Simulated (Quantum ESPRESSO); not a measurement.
Crystal: K2S.

```
K S
1.0
     0.00000    3.70694    3.70694
     3.70694    0.00000    3.70694
     3.70694    3.70694    0.00000
K S
2 1
Direct
  0.25000 0.25000 0.25000
  0.75000 0.75000 0.75000
  0.00000 0.00000 0.00000
```

The cell is a database's computed one.

* Program: Quantum ESPRESSO 7.5
* Task: single point
* Functional: PBE
* Potentials or basis: SSSP 1.3 efficiency PBE
* Cutoff: 816 eV
* Density cutoff: 6531 eV
* k mesh: 6 × 6 × 6
* Occupations: fermi-dirac, width 0.05 eV
* Spin: no spin polarisation

On this cell: pressure 0.4 GPa; largest force zero by symmetry; band gap on the k mesh 2.37 eV, indirect (least direct gap 2.57 eV).

The same run follows on a disturbed copy (atoms moved at random, drawn with an rms of 0.05 Å):

```
K S
1.0
     0.00000    3.70694    3.70694
     3.70694    0.00000    3.70694
     3.70694    3.70694    0.00000
K S
2 1
Cartesian
  1.8438 1.9068 1.8337
  5.5974 5.5805 5.5629
  0.0563 -0.0258 0.0169
```

Q: What changes?

A: The energy moves by +2.9 meV/atom; pressure 0.4 GPa; largest force 0.164 eV/Å; band gap on the k mesh 2.37 eV, indirect (least direct gap 2.55 eV).

Forces on the atoms (eV/Å):
```
K    0.092 -0.100  0.038
K   -0.004 -0.032  0.006
S   -0.088  0.131 -0.043
```

Stress tensor (GPa, compression positive):
```
 0.40  0.02 -0.06
 0.02  0.38  0.08
-0.06  0.08  0.40
```

A k mesh can miss the band edges.

Run times: of two timed runs behind this (PBE single point; inputs of 3 atoms), the shorter took 76 s of wall time and the longer 4 min, on one thread of AMD EPYC 7R43 (Zen 3). Launch command: `OMP_NUM_THREADS=1 pw.x -in pw.in > pw.out`. The hosts were shared with other jobs, which can slow a run.
